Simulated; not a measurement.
Free-standing chains of the atoms of NiH, named by their start (strip: triangular double chain, ladder: square double chain); atoms and period are relaxed, and energies count from relaxed bulk NiH (Fm-3m, 6.45 Å³/atom, gap on the mesh 0.00 eV).

All numbers below come from an electronic-structure code, DFT PBE, scalar-relativistic, plane waves, PAW.

Cutoff 420 eV, Gaussian smearing of 0.05 eV, energies at zero smearing, symmetry of each start kept, collinear spin where a moment is listed.

```tsv
start	atoms	k mesh	excess energy (eV per host atom)	period (Å)	highest filled level or Fermi level under vacuum (eV)	size of the moment (μB per cell)
linear chain	2	1×1×19	1.327	3.055	4.70	1.00
dimerised chain	2	1×1×19	1.327	3.056	4.70	1.00
zigzag chain	2	1×1×21	1.190	2.326	4.85	0.62
ladder chain*	4	1×1×19	0.746	2.340	5.51	0.89
strip chain*	2	1×1×36	1.191	2.328	4.84	0.62
```

Zero in every row: gap on the mesh (eV).

* ends far from its start.

Each run keeps its start's symmetry and one magnetic start, so lower states can exist. Rows stand on unlike meshes and boxes, so starts that end alike can differ by a few hundredths of an eV per atom.

Cost: 5 runs of about 13 core-minutes in all, on Arm Neoverse V2 (shared hosts).